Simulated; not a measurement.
Ti₂Fe: do energies and stresses tell the same story?

Method: DFT PBE, scalar-relativistic, plane waves, PAW.

Plane waves to 420 eV, a k mesh through Γ of 6×6×6 on the computed 24-atom cell and Gaussian smearing (0.10 eV); no spin polarisation.

Relaxed cell: Fd-3m, a = 11.215 Å, b = 11.215 Å, c = 11.215 Å, α = 90.00°, β = 90.00°, γ = 90.00°, 24 atoms in the primitive cell. Whether it is the stable form of this composition wasn't checked.

Energies at zero smearing and pressures from the stress tensor, at volumes with shape and atoms relaxed:
| V (Å³/atom) | E − E(first) (meV/atom) | P (GPa) |
| --- | --- | --- |
| 12.930 | 0.00 | 25.65 |
| 13.371 | -59.48 | 17.77 |
| 13.811 | -98.82 | 10.96 |
| 14.252 | -120.76 | 5.10 |
| 14.693 | -127.71 | 0.05 |
| 15.134 | -121.73 | -4.31 |
| 15.575 | -104.64 | -8.05 |
| 16.162 | -67.21 | -12.22 |

**Question.** Check P = −dE/dV between neighbouring volumes, and get the bulk modulus from the pressures alone.

**Answer.** With 1 eV/Å³ = 160.2 GPa:
| middle V (Å³/atom) | −ΔE/ΔV (GPa) | mean P (GPa) |
| --- | --- | --- |
| 13.150 | 21.621 | 21.707 |
| 13.591 | 14.298 | 14.365 |
| 14.032 | 7.976 | 8.032 |
| 14.473 | 2.525 | 2.572 |
| 14.913 | -2.174 | -2.131 |
| 15.354 | -6.214 | -6.178 |
| 15.869 | -10.203 | -10.137 |

The two differ by 0.09 GPa at most. The mean of two end pressures misses the average over a step by about ΔV² P″/12, up to 0.10 GPa here; with that taken off 0.02 GPa remains. Around V = 14.693 Å³/atom, the two neighbours give B = −V ΔP/ΔV = 14.693 × 9.41 / 0.882 = 156.8 GPa, against B0 = 155.7 GPa from the Birch–Murnaghan fit of the energies.

Spin polarisation was left out, and a magnetic state may lie lower.

A ferromagnetic start lost its moments in a first run, so spin was left out; other magnetic orders weren't tried.

Cost: 9 runs of about 31 core-minutes in all, on Intel Xeon Platinum 8488C (Sapphire Rapids) (shared hosts).